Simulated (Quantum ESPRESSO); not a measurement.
Runs of Quantum ESPRESSO 7.5 on PbO (Litharge). The structure is tetragonal, space group P4/nmm (No. 129). The conventional cell has a = 3.990 Å, b = 3.990 Å, c = 5.010 Å, α = 90.00°, β = 90.00°, γ = 90.00°. Pb (site symmetry 4mm) has 4 O at 2.33 Å as nearest neighbours. Around O (site symmetry -4m2) lie 4 Pb at 2.33 Å. 

```tsv
level	potentials or basis	k mesh	form of the LDA correlation	pressure (GPa)	largest force (eV/Å)
LDA	GBRV 1.5 LDA	4 × 4 × 4, shifted	PZ81	-3.9	0.62
LDA	GBRV 1.5 LDA	8 × 8 × 6, shifted	PZ81	-3.9	0.62
PBEsol	GBRV 1.5 PBEsol	6 × 6 × 4, shifted	-	-1.2	0.36
BLYP	GBRV 1.5 PBE	6 × 6 × 4, shifted	-	6.5	(b)
WC	GBRV 1.5 PBE	6 × 6 × 4, shifted	-	-1.0	0.30
LDA	GBRV 1.5 LDA	6 × 6 × 6, shifted	PZ81	-3.9	0.62
LDA	GBRV 1.5 LDA	6 × 6 × 4, shifted	PZ81	-3.9	0.62
AM05	GBRV 1.5 PBE	6 × 6 × 4, shifted	-	(a)	0.37
```

Alike in all rows: task dielectric tensor; no spin polarisation; cell as given; cutoff (eV) 612; smearing fermi-dirac 0.05 eV.

**Question.** Fill in the values left out.

**Answer.** (a) -0.2; (b) 0.24.

Caveats: the cell is more than 3 GPa from zero pressure, which shifts response properties (some runs); the potentials were made for another functional, which shifts forces and pressure (some runs).

Runs at the PBE level aren't shown here.

Run times: 8 timed runs behind this (inputs of 4 atoms) took 5.8 to 23 min of wall time each (median 9.5 min), on one thread of Intel Xeon at 2.5 GHz (Skylake/Cascade Lake). The hosts were shared with other jobs, which can slow a run.
